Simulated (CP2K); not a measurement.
# BeSe under changes of volume

One of the cells (16.290 Å³/atom); the others are scaled copies at fixed shape and fractional positions:

```xyz
2
Lattice="3.5850 0.0000 0.0000 1.7925 3.1047 0.0000 1.7925 1.0349 2.9272" Properties=species:S:1:pos:R:3 pbc="T T T"
Se    5.3775    3.1047    2.1954
Be    0.0000    0.0000    0.0000
```

```yaml
Program: CP2K 2026.2
Functional: PBE
Potentials_or_basis: POTENTIAL_UZH Se GTH-PBE-q6, Be GTH-PBE-q4; TZVP-MOLOPT-PBE-GTH basis
Density_cutoff: 11565 eV
k_mesh: 9 × 9 × 9
Occupations: fermi-dirac, width 0.05 eV
Spin: no spin polarisation
```

```tsv
volume (Å³/atom)	energy over the lowest point (meV/atom)	pressure (GPa)	gap on the mesh (eV)
15.313	91.19	14.1	3.30
15.639	65.06	11.6	3.36
15.965	43.84	9.3	3.42
16.290	?	?	?
16.616	14.42	5.3	3.52
16.942	5.51	3.5	3.57
17.268	0.00	1.9	3.62
```

What does the run at 16.290 Å³/atom give?

Energy over the lowest point 27.09 meV/atom; pressure 7.2 GPa; gap on the mesh 3.47 eV.

Worked out: A Birch-Murnaghan fit of order 3 (a polynomial in V^(-2/3)) to the other rows has its minimum at 17.69 Å³/atom, just outside them, with B0 = V·E''(V) = 75 GPa and B' = 3.7. It gives 27.11 meV/atom at 16.290 Å³/atom, against the run's 27.09, and -dE/dV = 7.2 GPa, against 7.2. A straight line through the other rows of the gap, of slope 2.64 eV per unit of ln V, gives 3.47 eV, against the run's 3.47.

Energies are extrapolated to zero smearing.

Caveats: an odd mesh through Γ misses points on the zone boundary, where band edges often lie; the basis of atomic orbitals isn't converged, which shifts pressures, moduli and gaps. Spin-orbit coupling on Se is left out.

Cost: 7 timed runs behind this (PBE single point; inputs of 2 atoms) took 9.6 to 12 s of wall time each (median 9.9 s), on one thread of Arm Neoverse V2. Launch command: `OMP_NUM_THREADS=1 cp2k.psmp -i bese_eos.inp -o bese_eos.out`. The hosts were shared, so the times are rough.
